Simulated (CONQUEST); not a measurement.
Re3B, 16 atoms in the cell. The typed cell holds 16 atoms: a = 2.890 Å, b = 7.258 Å, c = 9.313 Å, α = 90.00°, β = 90.00°, γ = 90.00°.  The cell isn't the ideal one: atoms moved at random, drawn with an rms of 0.05 Å.

| Item | Value |
| --- | --- |
| Program | CONQUEST 1.3 |
| Task | single point |
| Functional | PBE |
| Potentials or basis | PseudoDojo NC PBE, DZP, grid cutoff 120 Ha |
| k mesh | 7 × 3 × 2 |
| Occupations | fermi-dirac, width 0.05 eV |
| Spin | no spin polarisation |
| Solver | diagonalisation |
| SCF tolerance | 1e-06 |

Potentials or basis: PseudoDojo NC PBE, DZP, grid cutoff 120 Ha.

Launch:

```console
$ OMP_NUM_THREADS=1 Conquest
```

Hardware: 1 thread of Intel(R) Xeon(R) 6975P-C (Granite Rapids), on a shared host.

Problem. Estimate the wall time of this run.

Solution. Wall time 6.8 min on 1 thread of Intel(R) Xeon(R) 6975P-C (Granite Rapids) (shared host), peak memory 3.5 GiB. Counts: scf iterations 19, k points 22, basis 280.
